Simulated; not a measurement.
From PrSb to TmSb

Computed with DFT PBE, scalar-relativistic, plane waves, PAW, and for the lanthanide a 4f-in-core norm-conserving potential. The cells use cutoffs of 660 to 690 eV and Γ-centred k meshes spaced about 0.3 Å⁻¹ or finer (0.25 for metals, 2π included). No spin polarisation.

Energies over the elements count from the elements' standard structures at the same level, with no fitted energy shifts.

PrSb in the rock salt type (Fm-3m (No. 225); COD) has a = 6.435 Å, 33.31 Å³/atom, shortest distance 3.22 Å (Pr–Sb), formation energy -1.20 eV/atom, no gap on its mesh:

```cif
data_structure
_symmetry_space_group_name_H-M 'Fm-3m'
_symmetry_Int_Tables_number 225
_cell_length_a 6.4352
_cell_length_b 6.4352
_cell_length_c 6.4352
_cell_angle_alpha 90.000
_cell_angle_beta 90.000
_cell_angle_gamma 90.000
_cell_volume 266.49
loop_
_atom_site_label
_atom_site_type_symbol
_atom_site_symmetry_multiplicity
_atom_site_Wyckoff_symbol
_atom_site_fract_x
_atom_site_fract_y
_atom_site_fract_z
_atom_site_occupancy
Pr1 Pr 4 a 0.00000 0.00000 0.00000 1
Sb1 Sb 4 b 0.50000 0.00000 0.00000 1
```

Q: The element Tm takes the place of Pr, and the cell is relaxed in the same type. What changes?

A: TmSb (COD) has a = 6.119 Å, 28.64 Å³/atom, shortest distance 3.06 Å (Tm–Sb), formation energy -1.09 eV/atom, no gap on its mesh. The volume per atom changes by -14.0 % and the formation energy by +0.12 eV/atom (from unrounded values). The covalent radius goes from 2.03 Å (Pr) to 1.90 Å (Tm), a change of -0.13 Å, and the nearest contact of that site goes from 3.22 Å (Pr–Sb) to 3.06 Å (Tm–Sb); the electronegativity goes from 1.13 to 1.25.

```
CELL_PARAMETERS angstrom
0.00000 3.05953 3.05953
3.05953 0.00000 3.05953
3.05953 3.05953 0.00000
ATOMIC_POSITIONS crystal
Tm 0.50000 0.50000 0.50000
Sb 0.00000 0.00000 0.00000
```

These runs have no spin–orbit coupling, which can matter for Sb. A negative formation energy doesn't yet make a cell stable against other compositions. Some structure types and database cells were kept out of the candidates from the start, so a known form may be missing.

The lanthanide is trivalent by construction, without f bands, f moments or other valences. The reference runs of the other elements, and any phases without the lanthanide, used 420 eV, which shifts energies against them by under 10 meV/atom. The lanthanide's reference is the lowest of its hcp, dhcp and fcc cells.
